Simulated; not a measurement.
Write the native input for the program that does the following.

```yaml
Task: single point
Functional: PBE0
Potentials_or_basis: built-in PAW
Cutoff: "420 eV (not typed: the program's choice for these potentials)"
k_mesh: 4 × 4 × 4
Occupations: fermi-dirac, width 0.05 eV
Spin: spin-orbit coupling, no magnetisation
```

CuPd (Skaergaardite):

```xyz
2
Lattice="2.9880 0.0000 0.0000 0.0000 2.9880 0.0000 0.0000 0.0000 2.9880" Properties=species:S:1:pos:R:3 pbc="T T T"
Pd    1.4940    1.4940    1.4940
Cu    0.0000    0.0000    0.0000
```

These files were run (other wordings do the same):

input.yaml

```yaml
crystal:
  lattice:
    - [2.988, 0.0, 0.0]
    - [0.0, 2.988, 0.0]
    - [0.0, 0.0, 2.988]
  atoms:
    - { symbol: Pd, position: [0.5, 0.5, 0.5] }
    - { symbol: Cu, position: [0.0, 0.0, 0.0] }
hamiltonian:
  xc: pbe0
  pseudopotentials: { kind: paw_fr }
magnetization:
  noncollinear: true
  spin_orbit: true
kpoints:
  mp_grid: { grid: [4, 4, 4] }
scf:
  occupations: { method: fermi_dirac, width: 0.05 }
output:
  forces: true
  stress: true
  eigenvalues: true
```

Potentials or basis: built-in PAW.

Run with:

```bash
$ dft run input.yaml --threads 2 --pin off --max-ram 5632MiB --backend cpu --events-out ev --progress --plain --runs-dir out
```

Results of the run:

```
Pressure               : 3.9 GPa
Band gap on the k mesh : none (metal or under the smearing width)
```

Caveat: the k mesh is coarse (spacing up to 0.53 Å⁻¹), so the values aren't converged, least of all with exact exchange; the pressure holds a Pulay correction of +0.4 GPa for the finite cutoff; the PAW data sets come from PBE, with cores solved anew for the run's functional, which leaves a small shift of forces and pressure; the thresholds are loose for stress.

Wall time 93 s on 2 threads of Intel(R) Xeon(R) Processor @ 2.70GHz (shared host), peak memory 0.87 GiB.
